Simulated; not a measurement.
Space group Pm-3m (No. 221). a = 3.324 Å, b = 3.324 Å, c = 3.324 Å, α = 90.00°, β = 90.00°, γ = 90.00°
```
atom site symmetry x y z
  Mn    1b m-3m  0.5000  0.5000  0.5000
  Hg    1a m-3m  0.0000  0.0000  0.0000
```

Equation of state of this MnHg structure (not necessarily the ground state), with shape and atoms relaxed at each volume where symmetry leaves them free. It has no gap at any of these volumes. Level of theory: DFT PBE, scalar-relativistic, plane waves, PAW.

Settings: cutoff 420 eV, Γ-centred mesh 12×12×12 on the computed 2-atom cell, Gaussian smearing of 0.10 eV; collinear spin.

| V (Å³/atom) | E − E(largest V) (meV/atom) | P (GPa) |
| --- | --- | --- |
| 17.266 | 3.38 | 4.75 |
| 17.817 | -9.24 | 2.42 |
| 18.368 | -13.94 | -0.01 |
| 18.919 | -10.20 | -2.12 |
| 19.470 | 0.00 | -3.79 |

Question: Fit a third-order Birch–Murnaghan equation to E(V).

Answer: V0 = 18.39 Å³/atom, B0 = 74 GPa, B0' = 2.1.

Spin-orbit coupling is left out, which matters for the bands of heavy elements. Only parallel moments were tried here.

Wall time of the runs with 2 atoms in the input, where recorded: PBE single point (4 runs), 8.8 to 9.5 s each on one thread of Arm Neoverse V2; PBE cell relaxation, 75 s on one thread of Intel Xeon at 2.5 GHz (Skylake/Cascade Lake). Each time covers all that its run computed. The hosts were shared with other jobs. The program was a development build.
